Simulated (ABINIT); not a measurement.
Runs of ABINIT 10.8.3 (patched build) on SnS. Symmetry: Cmcm, No. 63, orthorhombic system. The conventional cell has a = 4.148 Å, b = 11.480 Å, c = 4.177 Å, α = 90.00°, β = 90.00°, γ = 90.00°. Around Sn (site symmetry m2m) lie 5 S at 2.63 to 2.96 Å. Around S (site symmetry m2m) lie 5 Sn at 2.63 to 2.96 Å. Measurements of this composition are mostly on another form, of space group No. 62.

```tsv
level	gap on the mesh (eV)	pressure (GPa)	largest force (eV/Å)
revPBE	0.86	-0.4	0.39
PBEsol	0.78	(b)	0.47
BLYP	0.97	2.6	(c)
AM05	0.81	-4.1	0.51
RPBE	0.87	0.1	0.38
LDA	0.80	-5.9	(a)
PBE	0.84	-1.6	0.40
```

Alike in all rows: task single point; potentials or basis JTH PAW PBE v2.0; no spin polarisation; cell as given; k mesh 7 × 7 × 7; cutoff (eV) 707; smearing fermi-dirac 0.05 eV.

Estimate the missing entries.

(a) 0.54; (b) -4.5; (c) 0.35.

Caveats: spin-orbit coupling is left out, which moves the levels of the heavy elements; an odd mesh through Γ misses points on the zone boundary, where band edges often lie; the cell was measured hot, at 905 K; the PAW data sets were made with another functional, which shifts forces and pressure a little (some runs).

A k mesh can miss the band edges, and the runs leave out spin-orbit coupling on Sn.

Wall times with 4 atoms in the input: LDA single point, 4.8 min; PBE single point, 5 min; BLYP single point, 5 min; PBEsol single point, 5 min; AM05 single point, 5.1 min; RPBE single point, 5.3 min; revPBE single point, 5.3 min. They ran on one thread of Arm Neoverse V1. Launch command: `abinit run.abi > log 2>&1`. This isn't a like-for-like benchmark. The hosts were shared with other jobs, which can slow a run.
